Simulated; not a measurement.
CrAuTe4

Method: PBE, scalar-relativistic; collinear spin; PAW, 420 eV, 6×8×4 k-mesh, Gaussian smearing of 0.05 eV; PAW files: the program's generated set soft_2.

```xyz
6
Lattice="5.5626 0.0000 0.0413 0.0000 4.0710 0.0000 -0.0879 0.0000 7.5730" Properties=species:S:1:pos:R:3 pbc="T T T"
Au    0.0000    0.0000    0.0000
Cr   -0.0440    2.0355    3.7865
Te    4.3453    2.0355    1.3719
Te    3.8747    0.0000    4.6998
Te    1.1294    2.0355    6.2424
Te    1.5999    0.0000    2.9145
```

The chain of runs began from a structure of the Materials Project database, expanded in volume; all values here are this work's own. Such entries can be computed or ordered models and not known phases.

Magnetic state: ferromagnetic, site spin moments Cr 2.86; Te -0.06 μB.

The run above is the reference. The same cell was run again with other input settings; several of them aren't fit for production, so the rows show the settings' effect and aren't properties of the material.

| keys changed | outcome | ΔE (meV/atom) | P (GPa) | gap on the mesh (eV) | cell moment (μB) | largest force component (eV/Å) | SCF iterations | rough core-seconds | new warnings |
| --- | --- | --- | --- | --- | --- | --- | --- | --- | --- |
| none (reference) | converged | 0.0 | 0.0 | metal | 2.92 | 0.002 | – | – | – |
| scf.occupations.method: "gaussian" → "cold"; scf.occupations.width: 0.05 → 0.15 | converged | -0.1 | 0.0 | metal | 2.94 | 0.008 | 18 | 150 | – |
| basis.ecutwfc: 420 → "250 eV" | converged | 1081.5 | 0.4 | metal | 2.92 | 0.082 | 15 | 60 | cutoff below recommended |
| basis.ecutwfc: 420 → "44.1 Ry"; kpoints.mp_grid.shift: [0.5, 0.5, 0.5] | converged | -0.2 | 0.0 | metal | 2.86 | 0.003 | 18 | 170 | – |
| scf.initial_density.chi_scale: 0.0; basis.ecutwfc: 420 → "200 eV" | converged | 8016.4 | -3.4 | metal | 2.92 | 0.368 | 15 | 40 | cutoff below recommended |
| basis.ecutrho_ratio: 4 → 9; scf.mixing.preconditioner: "kerker_dos" | converged | 0.0 | 0.0 | metal | 2.92 | 0.002 | 13 | 120 | – |
| scf.mixing.preconditioner: "resta" | converged | 0.0 | 0.0 | metal | 2.92 | 0.002 | 17 | 170 | – |

ΔE is the energy with the smearing extrapolated to zero. It is left out where the change alters the Hamiltonian or the spin treatment. The varied runs start from atomic densities (corrected by the program's trained start where that serves), with the default search for lower states unless a row changes it, while the reference went on from a saved state, so a magnet may end in another state whatever the setting.

Task: What happens with these changes: hamiltonian.hubbard: {"sites": [{"species": "Cr", "l": "d", "u_eff": 2.0}], "double_counting": "fll"}; scf.mixing.algorithm: "broyden"; scf.mixing.beta: 0.5?

Result: outcome converged, P (GPa) 1.0, gap on the mesh (eV) metal, cell moment (μB) 3.04, largest force component (eV/Å) 0.268, SCF iterations 23, rough core-seconds 210, new warnings filled band counts differ across k points.

Task: What happens with these changes: scf.initial_density.chi_scale: 0.0; kpoints.mp_grid.grid: [6, 8, 4] → [2, 3, 1]; hamiltonian.xc: "pbe" → "lda"?

Result: outcome converged, P (GPa) -4.7, gap on the mesh (eV) 0.04, cell moment (μB) 3.18, largest force component (eV/Å) 0.384, SCF iterations 12, rough core-seconds 10.

1 further run (cut off, refused for memory, with changed atoms or starts, or in doubt) is left out.

Of the reference: Spin–orbit coupling, which matters for such heavy elements, is left out. The run wasn't fully tested for a lower electronic state. Site moments are of spin, integrated over atomic spheres. No antiparallel order was tried.

Hardware for the timed runs behind this: 4 threads of Arm Neoverse V2. The hosts were shared, and the program was a development build.
